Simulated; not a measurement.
## C: estimating a missing relative

Level of theory: DFT PBE, scalar-relativistic, plane waves, PAW. Run with 420 eV cutoff, 18×18×6 k-mesh, Gaussian smearing of 0.10 eV, no spin polarisation.

Starting point, cell and atoms relaxed:

```cif
data_structure
_symmetry_space_group_name_H-M 'P 1'
_symmetry_Int_Tables_number 1
_cell_length_a 2.4665
_cell_length_b 2.4665
_cell_length_c 8.5275
_cell_angle_alpha 90.000
_cell_angle_beta 90.000
_cell_angle_gamma 119.998
_cell_volume 44.93
loop_
_atom_site_label
_atom_site_type_symbol
_atom_site_fract_x
_atom_site_fract_y
_atom_site_fract_z
_atom_site_occupancy
C1 C 0.08333 0.91667 0.75006 1
C2 C 0.58333 0.41667 0.24994 1
C3 C 0.91667 0.08333 0.24994 1
C4 C 0.41667 0.58333 0.75006 1
```

The C site (4 of 4 atoms in the primitive cell) was filled with other elements, and cell and atoms were relaxed; all kept the space group, which the relaxation cannot lower (axis ratios that it leaves free still change). L is the cube root of the primitive cell's volume, r the tabulated covalent radius (Cordero; sp³ for C, low spin for Mn, Fe and Co). The settings named are the parent's; mesh and smearing follow each cell.

Spin-orbit coupling is left out, which matters for the bands and energies of heavy elements.

```json
{"element": "C", "r (Å)": "0.76", "V (Å³/atom)": "11.23", "L (Å)": "3.555", "gap (eV)": "metal", "ΔH_f (eV/atom)": "0.001"}
{"element": "Ge", "r (Å)": "1.20", "V (Å³/atom)": "21.37", "L (Å)": "4.405", "gap (eV)": "metal", "ΔH_f (eV/atom)": "0.217"}
{"element": "Pb", "r (Å)": "1.46", "V (Å³/atom)": "35.26", "L (Å)": "5.206", "gap (eV)": "metal", "ΔH_f (eV/atom)": "0.100"}
```

Energies of formation count from the elements' standard states in the same functional (gases as molecules, bromine and mercury as crystals, carbon as graphite, phosphorus as black phosphorus), at zero temperature and without zero-point motion.

Estimate the volume per atom with Sn (r = 1.39 Å) from a straight line of L against r. How good is the estimate?

Least squares gives L = 1.752 + 2.313 r (Å), with an rms miss of 0.087 Å, so L = 4.967 Å and V = L³/4 = 30.63 Å³/atom. The calculation gives 32.07 Å³/atom: the estimate is off by -4.5 % (0.077 Å in L), no more than the line's rms miss. One radius scale is a crude guide here: covalent radii are averages over molecular and coordination compounds and ignore charge transfer, moments and the kind of bonding, which can differ among these elements. Sn shares its group with C, Ge, Pb, so it has as many valence electrons, though the shells beneath differ.

And its gap and formation energy?

Sn is a metal, with ΔH_f = 0.102 eV/atom, within the range of this series. A positive value puts it above the separated elements.

Timing: 8 of the runs behind this took 1.4 s to 6.2 min of wall time each (median 16 s), on one thread of AMD EPYC 7R43 (Zen 3) or Arm Neoverse V2 (where recorded). Launch command of the longest: `dft run input.yaml --threads 1 --pin off --max-ram 2560MiB --backend cpu --events-out ev --progress --plain --runs-dir out`. Some hosts were shared, so the times are rough. The program was a development build.
